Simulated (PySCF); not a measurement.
An input for PySCF 2.14.0 (ScTe):

run.py

```python
import json
import numpy as np
from pyscf.pbc import gto, scf, dft, df

cell = gto.Cell()
cell.a = '''
  4.1220000000    0.0000000000    0.0000000000
 -2.0610000000    3.5697567144    0.0000000000
  0.0000000000    0.0000000000    6.7350000000'''
cell.atom = '''
Te   2.0610000002    1.1899189047    5.0512500000
Te  -0.0000000002    2.3798378097    1.6837500000
Sc   0.0000000000    0.0000000000    3.3675000000
Sc   0.0000000000    0.0000000000    0.0000000000'''
cell.unit = 'A'
cell.basis = {'Sc': 'SZV-MOLOPT-SR-GTH-q11', 'Te': 'SZV-MOLOPT-SR-GTH-q6'}
cell.pseudo = {'Sc': 'GTH-PADE-q11', 'Te': 'GTH-PADE-q6'}
cell.ke_cutoff = 227  # hartree
cell.exp_to_discard = 0.02
cell.precision = 1e-08
cell.max_memory = 5040  # MB
cell.verbose = 4
cell.build()

res = {}
kpts = cell.make_kpts([2, 2, 2])
mf = scf.KRHF(cell, kpts, exxdiv='ewald')
mf = mf.density_fit()
mf.with_df._cderi_to_save = 'cderi.h5'
mf.with_df.build(j_only=False)
mf.conv_tol = 1e-07
mf.max_cycle = 60

mf.kernel()
res.update(converged=bool(mf.converged), e_tot=mf.e_tot, nelec=cell.nelectron, nao=cell.nao, mesh=list(map(int, cell.mesh)), a=cell.lattice_vectors().tolist(), coords=cell.atom_coords().tolist(),
           mo_energy=[np.real(x).tolist() for x in mf.mo_energy], mo_occ=[np.real(x).tolist() for x in mf.mo_occ])
res.update(kpts=cell.get_scaled_kpts(kpts).tolist())
res['parts'] = {k: float(np.real(v)) for k, v in mf.scf_summary.items() if np.isscalar(v)}
json.dump(res, open('results.json', 'w'))
if not mf.converged:
    raise SystemExit('SCF not converged')

print('levels (eV)')
for i, kp in enumerate(res['kpts'][:40]):
    print('k %7.4f %7.4f %7.4f  ' % tuple(kp), ' '.join('%.3f' % (x * 27.211386) for x in res['mo_energy'][i][:22]))

# Mulliken populations
dm, s = np.asarray(mf.make_rdm1()), np.asarray(mf.get_ovlp())
sites = cell.aoslice_by_atom()[:, 2:]
tot = np.einsum('kij,kji->i', dm, s).real / len(kpts)
res['mulliken'] = [cell.atom_charge(i) - tot[a0:a1].sum() for i, (a0, a1) in enumerate(sites)]
print('Mulliken charges', np.round(res['mulliken'], 5))
res['meta_lowdin'] = mf.mulliken_meta()[1].tolist()
res['done'] = True
json.dump(res, open('results.json', 'w'))
```

Potentials or basis: SZV-MOLOPT-SR/GTH-PADE (potentials made for LDA).

The run is started by

```console
$ OMP_NUM_THREADS=4 python -u run.py > log
```

How does this run end?

The run stopped without a result. It printed:

Output:

```text
Discarded 0 diffused primitive functions, 0 contracted functions

PySCF version 2.14.0

[INPUT] verbose = 4
[INPUT] num. atoms = 4
[INPUT] num. electrons = 34
[INPUT] charge = 0
[INPUT] spin (= nelec alpha-beta = 2S) = 0
[INPUT] symmetry False subgroup None
[... 74 lines left out ...]
DF object = <pyscf.pbc.df.df.GDF object>
Set gradient conv threshold to 0.000316228
Traceback (most recent call last):
  File "run.py", line 34, in <module>
  File "<string>", line 2, in kernel
  File "pyscf/scf/hf.py", line 2099, in scf
  File "pyscf/scf/hf.py", line 127, in kernel
  File "pyscf/pbc/scf/khf.py", line 888, in get_init_guess
  File "pyscf/scf/hf.py", line 2047, in get_init_guess
  File "pyscf/pbc/scf/khf.py", line 374, in fn_init_guess
  File "pyscf/scf/hf.py", line 457, in init_guess_by_minao
  File "pyscf/scf/hf.py", line 421, in minao_basis
IndexError: index 1 is out of bounds for axis 0 with size 1
```

Among its messages:

```text
Even tempered Gaussians are generated as DF auxbasis for  Te Sc
```

Timing: the PySCF run behind this (4 atoms in its input) lasted 40 s of wall time on 4 threads of Intel Xeon Platinum 8488C (Sapphire Rapids). The host was shared with other jobs, which can slow a run.
